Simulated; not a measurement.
# Ga$_{2}$S$_{3}$: pressure against volume

Ga$_{2}$S$_{3}$, Cc, a = 10.929 Å, b = 6.293 Å, c = 6.935 Å, β = 121.0°. The structure is a COD entry; whether it is the stable form wasn't checked. The program: LDA, PAW, 420 eV, Γ-centred 6×6×6 mesh on 10 atoms, Gaussian smearing 0.02 eV; no spin polarisation. Shape and atoms are relaxed at each volume; pressure is positive in compression.

| V (Å³/atom) | P (GPa) |
| --- | --- |
| 17.982 | 7.60 |
| 18.595 | ? |
| 19.208 | 3.01 |
| 19.821 | 1.34 |
| 20.434 | -0.01 |
| 21.047 | -1.07 |
| 21.660 | -1.90 |
| 22.478 | -2.75 |

Q: Take V0 = 20.434 Å³/atom, count pressures from its P0 = -0.01 GPa, fit the third-order Birch–Murnaghan form to the other rows, and predict the missing pressure.

A: With the Eulerian strain f = ½[(V0/V)^(2/3) − 1] and y = (P − P0)/[3f(1 + 2f)^(5/2)], the form is the line y = B0 + 1.5 B0 (B0′ − 4) f. Rows (f, y): 0.04448, 46.1; 0.02106, 43.1; 0.01026, 41.7; -0.00976, 38.0; -0.01905, 36.4; -0.03079, 34.8. Means f = 0.002700, y = 40.017; Σ(Δf)² = 0.003890, ΣΔfΔy = 0.6020; the slope is their ratio. y = 39.60 + 154.8 f GPa, so B0 = 39.6 GPa and B0′ = 4 + 2 × (154.8)/(3 × 39.60) = 6.61. At V = 18.595, f = 0.03245, y = 44.62 and P = 5.07 GPa. The run gave 5.08 GPa, so the fit is 0.01 GPa too low, within the rms miss on the fitted rows (0.03 GPa).

Wall time of the runs with 10 atoms in the input, where recorded: LDA fixed-volume relaxation (7 runs), 55 s to 1.7 min each on 2 threads of AMD EPYC 9R45 (Zen 5); LDA cell relaxation, 3.3 min on 2 threads of Arm Neoverse V2. The times give a sense of scale, and aren't a controlled comparison. The hosts were shared, so the times are rough. The program was a development build.
